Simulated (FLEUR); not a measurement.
# TiSi (Cmmm) in FLEUR: notebook, part 2 of 2

FLEUR MaX-R8.1 (later development tree).

## 4. Single point, PBEsol

This run uses another cell than the first one, of 13.17 Å³/atom, 0.900 times its volume.

inp.xml

```xml
<?xml version="1.0" encoding="UTF-8" standalone="no"?>
<fleurInput fleurInputVersion="0.39">
   <comment>
      TiSi                                                                                                
   </comment>
   <calculationSetup>
      <cutoffs Kmax="4.95" Gmax="15.3" GmaxXC="15.3" numbands="0"/>
      <scfLoop itmax="60" minDistance="0.00001" maxIterBroyd="15" imix="Anderson" alpha="0.05" precondParam="0.0" spinf="2.0" sdNocoIR="T"/>
      <coreElectrons ctail="T" frcor="F" kcrel="0" coretail_lmax="0"/>
      <xcFunctional name="PBEs" relativisticCorrections="F"/>
      <magnetism jspins="1"/>
      <soc l_soc="F" theta="0.0" phi="0.0" spav="F"/>
      <expertModes spex="0" secvar="F"/>
      <geometryOptimization l_f="F" forcealpha="1.0" forcemix="BFGS" epsdisp="0.00001" epsforce="0.00001"/>
      <ldaU l_linMix="F" mixParam="0.05" spinf="1.0"/>
   </calculationSetup>
   <cell>
      <bzIntegration valenceElectrons="24.0" mode="hist" fermiSmearingEnergy="0.00183747">
         <kPointListSelection listName="default-1"/>
         <!-- k-points included here -->
         <xi:include xmlns:xi="http://www.w3.org/2001/XInclude" href="kpts.xml"> </xi:include>
      </bzIntegration>
      <!-- symmetry operations included here -->
      <xi:include xmlns:xi="http://www.w3.org/2001/XInclude" href="sym.xml"> </xi:include>
      <bulkLattice scale="1.0">
         <bravaisMatrix>
            <row-1>    3.3136358547713618    -3.8636272508471463     0.0000000000000000</row-1>
            <row-2>    3.3136358547713618     3.8636272508471463     0.0000000000000000</row-2>
            <row-3>    0.0000000000000000     0.0000000000000000     6.9403175741124778</row-3>
         </bravaisMatrix>
      </bulkLattice>
   </cell>
   <atomSpecies>
      <species name="Titanium (Ti)" element="Ti" atomicNumber="22">
         <mtSphere radius="2.25" gridPoints="781" logIncrement="0.015"/>
         <atomicCutoffs lmax="9" lnonsphr="9"/>
         <electronConfig flipSpins="F">
            <coreConfig>(1s1/2) (2s1/2) (2p1/2) (2p3/2)</coreConfig>
            <valenceConfig>(3s1/2) (3p1/2) (3p3/2) (4s1/2) (3d3/2) (3d5/2)</valenceConfig>
            <stateOccupation state="(3d3/2)" spinUp="0.400000" spinDown="0.400000"/>
            <stateOccupation state="(3d5/2)" spinUp="0.600000" spinDown="0.600000"/>
         </electronConfig>
         <energyParameters s="4" p="4" d="3" f="4"/>
         <lo type="SCLO" l="0" n="3" eDeriv="0"/>
         <lo type="SCLO" l="1" n="3" eDeriv="0"/>
         <lo type="SCLO" l="1" n="3" eDeriv="1"/>
         <lo type="SCLO" l="2" n="3" eDeriv="2"/>
         <lo type="SCLO" l="3" n="4" eDeriv="2"/>
      </species>
      <species name="Silicon (Si)" element="Si" atomicNumber="14">
         <mtSphere radius="1.98" gridPoints="687" logIncrement="0.017"/>
         <atomicCutoffs lmax="8" lnonsphr="8"/>
         <electronConfig flipSpins="F">
            <coreConfig>(1s1/2)</coreConfig>
            <valenceConfig>(2s1/2) (2p1/2) (2p3/2) (3s1/2) (3p1/2) (3p3/2)</valenceConfig>
            <stateOccupation state="(3p1/2)" spinUp="0.333333" spinDown="0.333333"/>
            <stateOccupation state="(3p3/2)" spinUp="0.666667" spinDown="0.666667"/>
         </electronConfig>
         <energyParameters s="3" p="3" d="3" f="4"/>
         <lo type="SCLO" l="0" n="2" eDeriv="0"/>
         <lo type="SCLO" l="1" n="2" eDeriv="0"/>
         <lo type="SCLO" l="2" n="3" eDeriv="2"/>
         <lo type="SCLO" l="3" n="4" eDeriv="2"/>
      </species>
   </atomSpecies>
   <atomGroups>
      <atomGroup species="Titanium (Ti)">
         <relPos label="                   1">1.000/2.000 1.000/2.000 .0000000000</relPos>
         <force calculate="T" relaxXYZ="TTT"/>
      </atomGroup>
      <atomGroup species="Silicon (Si)">
         <relPos label="                   2">.0000000000 .0000000000 1.000/2.000</relPos>
         <force calculate="T" relaxXYZ="TTT"/>
      </atomGroup>
   </atomGroups>
   <output dos="F" band="F" slice="F">
      <checks vchk="F" cdinf="F"/>
      <bandDOS minEnergy="-.5*Htr" maxEnergy="0.5*Htr" sigma="0.015" storeEVData="T"/>
      <vacuumDOS vacdos="F" integ="F" star="F" nstars="0" locx1="0.0" locy1="0.0" locx2="0.0" locy2="0.0" nstm="0" tworkf="0.0"/>
      <unfoldingBand unfoldBand="F" supercellX="1" supercellY="1" supercellZ="1"/>
      <plotting iplot="0" polar="F">
         <plot TwoD="T" vec1="  1.0  0.0  0.0" vec2="  0.0  1.0  0.0" vec3="  0.0  0.0  1.0" zero="  0.0  0.0  0.0" file="plot"/>
      </plotting>
      <chargeDensitySlicing numkpt="0" minEigenval="0.0" maxEigenval="0.0" nnne="0" pallst="F"/>
      <specialOutput eonly="F"/>
      <moessbauerParams electricFieldGradient="T" isomerShift="T" coreHyperfine="T" valenceHyperfine="T"/>
      <magneticCircularDichroism mcd="F" energyLo="-10.0" energyUp="0.0"/>
   </output>
  <!-- We include the file relax.xml here to enable relaxations (see documentation) -->
  <xi:include xmlns:xi="http://www.w3.org/2001/XInclude" href="relax.xml"> <xi:fallback/> </xi:include>
</fleurInput>
```

crystal.txt

```
TiSi
&input cartesian=F /
1.7535005796  -2.0445434926  0.0000000000
1.7535005796  2.0445434926  0.0000000000
0.0000000000  0.0000000000  3.6726578967
1.8897261246
1.0 1.0 1.0

2
22 0.5000000000  0.5000000000  0.0000000000
14 0.0000000000  0.0000000000  0.5000000000

&kpt div1=10 div2=10 div3=7 gamma=T /
```

The run is started by

```
> inpgen -f crystal.txt -profile fastHighL
> # inp.xml edited to the form shown
> fleur_MPI
```

It took 1.7 min on 1 thread of Arm Neoverse V2, shared host; peak memory 0.07 GiB.

It converged, with:

```yaml
Free_energy: -31086.9738 eV
Band_gap_on_the_k_mesh: none (metal or under the smearing width)
Valence_electrons_inside_the_program's_atomic_spheres: Ti 10.30; Si 9.76 (radii Ti 2.25, Si 1.98 bohr)
```

Levels at points of the mesh, in eV from the Fermi level:
| k point | band 10 | band 11 | band 12 | band 13 | band 14 | band 15 |
| --- | --- | --- | --- | --- | --- | --- |
| (0.00, 0.00, 0.00) | -2.68 | -1.56 | -1.29 | 1.90 | 2.68 | 3.33 |
| (0.00, 0.50, 0.00) | -6.79 | -3.14 | -0.93 | 1.90 | 2.69 | 4.93 |
| (0.50, 0.50, 0.00) | -3.94 | -1.53 | -1.48 | -1.05 | -0.41 | 3.57 |

Core levels (eV from the Fermi level):
```
atom                                                   levels
1 Ti  1s1/2 -4855.6, 2s1/2 -529.7, 2p1/2 -441.2, 2p3/2 -435.5
2 Si                                            1s1/2 -1776.5
```

## 5. The runs side by side

```tsv
cell	lmax	lnonsphr	gap on the mesh (eV)
Cmmm, 14.63 Å³/atom	Ti 10, Si 9	Ti 10, Si 9	none
Cmmm, 13.9 Å³/atom	Ti 10, Si 8	Ti 10, Si 8	none
Cmmm, 13.17 Å³/atom	Ti 9, Si 8	Ti 9, Si 8	none
```

Alike in all rows: task single point; level PBEsol; potentials or basis all-electron, FLAPW; no spin polarisation; k mesh 10 × 10 × 7; smearing fermi-dirac 0.05 eV; kmax 4.95 1/bohr.

Every run on the cell as given and a fine mesh finds a metal.

Compare energies only between runs with the same functional and basis.
